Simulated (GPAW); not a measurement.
Crystal: NaCl.

```
CELL_PARAMETERS angstrom
3.50219 0.00000 0.00000
0.00000 3.50219 0.00000
0.00000 0.00000 3.50219
ATOMIC_POSITIONS crystal
Cl 0.50000 0.50000 0.50000
Na 0.00000 0.00000 0.00000
```

Measurements of this composition are mostly on another form, of space group No. 225.

| Property | Result |
| --- | --- |
| Program | GPAW 26.7.0 |
| Task | relaxation of cell and atoms |
| Functional | PBE |
| Dispersion | D3(BJ)+ATM |
| Potentials or basis | GPAW PAW data sets (gpaw-data 1.2.1) |
| Cutoff | 800 eV |
| Basis | pw |
| k mesh | 8 × 8 × 8 |
| Occupations | fermi-dirac, width 0.05 eV |
| Spin | no spin polarisation |

At the start: pressure -1.3 GPa; volume 21.48 Å³/atom.

Where does the relaxation end?

Over 3 steps the energy falls by 4.6 meV/atom and the volume is 20.34 Å³/atom (-5.3 %); space group Pm-3m (No. 221, to 0.05 Å).

Step by step:
```csv
step,energy change (eV),largest force (eV/Å),pressure (GPa),volume (Å³)
1,0.0000,0.0000,-1.35,42.96
2,-0.0013,0.0000,-1.26,42.79
3,-0.0091,0.0000,0.10,40.67
```

Final structure:
```
Cl Na
1.0
     3.43903    0.00000    0.00000
     0.00000    3.43903    0.00000
     0.00000    0.00000    3.43903
Cl Na
1 1
Direct
  0.50000 0.50000 0.50000
  0.00000 0.00000 0.00000
```

Caveat: the real-space grid changes only in steps as the cell moves.

Run time: the GPAW run behind this (2 atoms in its input) needed 39 s on one thread of Arm Neoverse V2. The host was shared, so the time is rough.
